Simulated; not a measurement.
V on an Al site in AlGa3N4

All numbers below come from an electronic-structure code, DFT PBE, scalar-relativistic, plane waves, PAW. Run with 420 eV cutoff, 2×2×2 k-mesh, shifted by half a step, Gaussian smearing of 0.01 eV, collinear spin.

Host crystal, relaxed:

```cif
data_structure
_symmetry_space_group_name_H-M 'P 1'
_symmetry_Int_Tables_number 1
_cell_length_a 5.1936
_cell_length_b 3.1954
_cell_length_c 5.5322
_cell_angle_alpha 90.000
_cell_angle_beta 90.042
_cell_angle_gamma 90.000
_cell_volume 91.81
loop_
_atom_site_label
_atom_site_type_symbol
_atom_site_fract_x
_atom_site_fract_y
_atom_site_fract_z
_atom_site_occupancy
Al1 Al 0.00052 0.50000 0.66731 1
Ga1 Ga 0.49913 0.50000 0.33519 1
Ga2 Ga 0.49919 0.00000 0.83130 1
Ga3 Ga 0.99981 0.00000 0.16623 1
N1 N 0.11931 0.50000 0.34120 1
N2 N 0.11699 0.00000 0.82531 1
N3 N 0.62019 0.00000 0.16616 1
N4 N 0.63246 0.50000 0.66731 1
```

Supercell of 32 atoms, rows in host cell vectors: -1 0 -1; -1 0 1; 1 2 0. Atoms relax at the host's cell, keeping the symmetry that the supercell leaves at the site. The cell is small, so energies carry finite-size errors of tenths of an eV. The host's Kohn–Sham gap is 2.21 eV.

Defect: V on an Al site, charge 0.

Command:

```bash
dft run input.yaml --threads 4 --pin off --max-ram 10240MiB --backend cpu --events-out ev --progress --plain --runs-dir out
```

The input:

```yaml
crystal:
  lattice:
    - [-5.189705928, 0.0, -5.5320303147]
    - [-5.1974839524, 0.0, 5.5322870759]
    - [5.1935949402, 6.3908402029, -0.0001283806]
  atoms:
    - { symbol: V, position: [0.2910827895, 0.9583947491, 0.25], spin: 2.0 }
    - { symbol: Al, position: [0.5410827895, 0.2083947491, 0.75] }
    - { symbol: Al, position: [0.7910827895, 0.4583947491, 0.25] }
    - { symbol: Al, position: [0.0410827895, 0.7083947491, 0.75] }
    - { symbol: Ga, position: [0.2078394609, 0.5430301765, 0.25] }
    - { symbol: Ga, position: [0.4578394609, 0.7930301765, 0.75] }
    - { symbol: Ga, position: [0.7078394609, 0.0430301765, 0.25] }
    - { symbol: Ga, position: [0.9578394609, 0.2930301765, 0.75] }
    - { symbol: Ga, position: [0.8347544624, 0.6660528048, 0.0] }
    - { symbol: Ga, position: [0.0847544624, 0.9160528048, 0.5] }
    - { symbol: Ga, position: [0.3347544624, 0.1660528048, 0.0] }
    - { symbol: Ga, position: [0.5847544624, 0.4160528048, 0.5] }
    - { symbol: Ga, position: [0.9169817673, 0.0832115752, 0.0] }
    - { symbol: Ga, position: [0.1669817673, 0.3332115752, 0.5] }
    - { symbol: Ga, position: [0.4169817673, 0.5832115752, 0.0] }
    - { symbol: Ga, position: [0.6669817673, 0.8332115752, 0.5] }
    - { symbol: "N", position: [0.3947477154, 0.7359442671, 0.25] }
    - { symbol: "N", position: [0.6447477154, 0.9859442671, 0.75] }
    - { symbol: "N", position: [0.8947477154, 0.2359442671, 0.25] }
    - { symbol: "N", position: [0.1447477154, 0.4859442671, 0.75] }
    - { symbol: "N", position: [0.0288506016, 0.8541574758, 0.0] }
    - { symbol: "N", position: [0.2788506016, 0.1041574758, 0.5] }
    - { symbol: "N", position: [0.5288506016, 0.3541574758, 0.0] }
    - { symbol: "N", position: [0.7788506016, 0.6041574758, 0.5] }
    - { symbol: "N", position: [0.1068257869, 0.2729852624, 0.0] }
    - { symbol: "N", position: [0.3568257869, 0.5229852624, 0.5] }
    - { symbol: "N", position: [0.6068257869, 0.7729852624, 0.0] }
    - { symbol: "N", position: [0.8568257869, 0.0229852624, 0.5] }
    - { symbol: "N", position: [0.9751169109, 0.642424184, 0.25] }
    - { symbol: "N", position: [0.2251169109, 0.892424184, 0.75] }
    - { symbol: "N", position: [0.4751169109, 0.142424184, 0.25] }
    - { symbol: "N", position: [0.7251169109, 0.392424184, 0.75] }
  host:
    lattice:
      - [5.1935949402, 0.0, -0.0001283806]
      - [0.0, 3.1954201014, 0.0]
      - [-0.0038890122, 0.0, 5.5321586953]
    atoms:
      - { symbol: Al, position: [0.0005224614, 0.5, 0.6673119596] }
      - { symbol: Ga, position: [0.4991303626, 0.5, 0.3351907156] }
      - { symbol: Ga, position: [0.4991927328, 0.0, 0.8312983425] }
      - { symbol: Ga, position: [0.9998066575, 0.0, 0.1662298079] }
      - { symbol: "N", position: [0.1193080174, 0.5, 0.3411965517] }
      - { symbol: "N", position: [0.1169919226, 0.0, 0.8253068741] }
      - { symbol: "N", position: [0.6201889506, 0.0, 0.1661594755] }
      - { symbol: "N", position: [0.632458905, 0.5, 0.6673072731] }
basis:
  ecutwfc: 420
  xc_grid: 2
kpoints:
  mp_grid: { grid: [2, 2, 2], shift: [0.5, 0.5, 0.5] }
hamiltonian:
  xc: pbe
scf:
  occupations: { method: gaussian, width: 0.01 }
output:
  forces: true
  stress: false
  eigenvalues: true
  populations: true
  charged_corrections:
    defect_position: [0.29108279, 0.95839475, 0.25]
    epsilon: [[11.0354, 0.0, -0.0101], [0.0, 9.861, 0.0], [-0.0101, 0.0, 9.8862]]
  write_density: true
  write_potential: true
  elf: true
  volumetric_format: npy
magnetization:
  spin_polarized: true
relax:
  adjacent_minimum: "off"
  f_tol: 0.025
  max_steps: 45
```

From the output:

```
Warning: RAYON_NUM_THREADS=4 ignored (pool sized by the plan → 4); use --threads N
Crystal: 32 atoms, lattice volume = 367.241 Å³
Basis set: ecut = 420 eV, 7191 PW (Γ), exchange–correlation on 108×108×120 points (8 copies of the dense FFT grid, shifted against one another)
Bands: 162, of which v1, the nominal top of the filled ones, is band 129 counted from 1 (128 counted from 0)
Symmetry: 2 space group operations
Space group: Cm (ITA 8), of the structure as read, at distance tolerance 7.2e-5 Å
k-points: 3 of 8 (time reversal used)
relax step   1: F+E_penalty+E_count = -56084.31758769 eV  Δ(F+E_penalty+E_count) = +0.000e0 eV  max|allowed force component| = 1.318e0 eV/Å  Δτ_max = 0.0000 Å
relax step   2: F+E_penalty+E_count = -56084.46073222 eV  Δ(F+E_penalty+E_count) = -1.431e-1 eV  max|allowed force component| = 6.449e-1 eV/Å  Δτ_max = 0.0423 Å
relax step   3: F+E_penalty+E_count = -56084.49897047 eV  Δ(F+E_penalty+E_count) = -3.824e-2 eV  max|allowed force component| = 7.968e-2 eV/Å  Δτ_max = 0.0314 Å
relax step   4: F+E_penalty+E_count = -56084.49972513 eV  Δ(F+E_penalty+E_count) = -7.547e-4 eV  max|allowed force component| = 8.028e-2 eV/Å  Δτ_max = 0.0129 Å
relax step   5: F+E_penalty+E_count = -56084.50043633 eV  Δ(F+E_penalty+E_count) = -7.112e-4 eV  max|allowed force component| = 3.791e-3 eV/Å  Δτ_max = 0.0063 Å
SCF converged after 7 iterations
Free energy (F): -56084.500436 eV
E sigma→0 (E₀):  -56084.500436 eV
Fermi energy:    11.644854 eV
```

The relaxation gained 0.18 eV in 5 steps. Time: 93 s on 4 threads of Arm Neoverse V2 (shared host), peak memory 1.5 GiB.